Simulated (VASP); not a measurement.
Crystal: CoPd.

```xyz
2
Lattice="1.3459 0.7771 4.2939 -1.3459 0.7771 4.2939 0.0000 -1.5541 4.2939" Properties=species:S:1:pos:R:3 pbc="T T T"
Pd    0.0000    0.0000    6.4409
Co    0.0000    0.0000    0.0000
```

The cell comes from a database or a generator and needn't be the stable form of this composition.

```yaml
Program: VASP 6.6.1
Task: relaxation of cell and atoms
Functional: r2SCAN
Potentials_or_basis: VASP PAW PBE potentials, release 64 (Pd, Co)
Cutoff: 600 eV
k_mesh: 8 × 8 × 8
Occupations: methfessel-paxton, width 0.1 eV
Spin: collinear spin, ferromagnetic start
Starting_moments: "[0.0, 2.0] μB"
```

At the start: pressure -4.6 GPa; volume 13.47 Å³/atom.

Problem. Where does the relaxation end?

Solution. Over 5 steps the energy falls by 5.3 meV/atom and the volume is 13.12 Å³/atom (-2.6 %); space group R-3m (No. 166, to 0.05 Å); moment 2.35 μB per cell.

The path:
| step | energy change (eV) | largest force (eV/Å) | pressure (GPa) | volume (Å³) |
| --- | --- | --- | --- | --- |
| 1 | 0.0000 | 0.0000 | -4.60 | 26.95 |
| 2 | 0.0048 | 0.0000 | 6.45 | 25.46 |
| 3 | -0.0105 | 0.0000 | 0.03 | 26.25 |
| 4 | -0.0105 | 0.0000 | 0.14 | 26.24 |
| 5 | -0.0106 | 0.0000 | 0.10 | 26.25 |

Final structure:
```
Pd Co
1.0
     1.33189    0.76897    4.27126
    -1.33189    0.76897    4.27126
     0.00000   -1.53793    4.27126
Pd Co
1 1
Direct
  0.50000 0.50000 0.50000
  0.00000 0.00000 0.00000
```

Caveat: the PAW data sets were made with another functional, which shifts forces and pressure a little.

Time and hardware: the r2SCAN cell relaxation behind this (2 atoms in its input) took 25 min of wall time on one MPI rank of Intel Xeon Platinum 8375C (Ice Lake). Command: `mpirun -np 1 vasp_std > vasp.out`. The host was shared with other jobs, which can slow a run.
